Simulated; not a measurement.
Competing spin states in FeAgS$_{2}$

```yaml
crystal:
  lattice:
    - [-2.71855, 2.71855, 5.42395]
    - [2.71855, -2.71855, 5.42395]
    - [2.71855, 2.71855, -5.42395]
  atoms:
    - { symbol: Fe, position: [0.50000, 0.50000, 0.00000] }
    - { symbol: Fe, position: [0.25000, 0.75000, 0.50000] }
    - { symbol: Ag, position: [0.00000, 0.00000, 0.00000] }
    - { symbol: Ag, position: [0.75000, 0.25000, 0.50000] }
    - { symbol: S, position: [0.37500, 0.41070, 0.53570] }
    - { symbol: S, position: [0.58930, 0.12500, 0.96430] }
    - { symbol: S, position: [0.87500, 0.83930, 0.46430] }
    - { symbol: S, position: [0.16070, 0.62500, 0.03570] }
```

Method: r2SCAN, PAW datasets, plane waves to 500 eV, 6×6×6 Γ-centred mesh, fermi-dirac occupations of width 0.050 eV. The atoms are fixed and numbered as listed; spin is collinear, without spin-orbit coupling.

Different starts of the self-consistent cycle ended in different solutions. Their moments in μB:

| state | Fe1 | Fe2 | other atoms together | size of the net moment a cell |
| --- | --- | --- | --- | --- |
| A | 3.38 | -3.38 | 0.00 | 0.00 |
| B | 3.47 | 3.47 | 0.93 | 8.96 |
| C | 0.00 | 0.00 | 0.00 | 0.00 |

Site moments are taken in small spheres that don't touch (radius about 0.4 of the atom's shortest bond), so those of the magnetic atoms read low, and they needn't add up to the net moment. State C was run without spin polarisation.

Question: What is the order in energy at zero smearing?

Answer: State A (antiparallel, compensated) is lowest; B (parallel moments) lies 126 meV above it, C (without moments) lies 406 meV above it, all counted an atom of the cell.

Question: Which states have a gap on the mesh, and what pressure does each exert on this cell?

Answer: A: gap 0.65 eV, 2.5 GPa; B: no gap, 4.5 GPa; C: no gap, -6.2 GPa (positive in compression). Moments take up room: without them the pressure is lower, so that state wants a smaller cell.

Question: How much does the cell gain by forming moments?

Answer: 406 meV an atom of the cell, or 1626 meV for each Fe atom, against state C, which has none. A run without spin would miss this and give wrong energies and forces. That state isn't the paramagnet, which keeps its moments, so this is no ordering energy.

The cell is that of a Crystallography Open Database entry, unchanged.

Caveats: only orders that fit this cell and collinear spins were tried, so the true order may need a larger cell or canted moments; atoms and cell are not relaxed, and each state would relax in its own way; semilocal functionals without U often misplace the states of 3d oxides, halides and chalcogenides; the k mesh is coarse, so differences of a few meV are uncertain where a state is a metal; one start a pattern, so a lower state of the same pattern may exist.
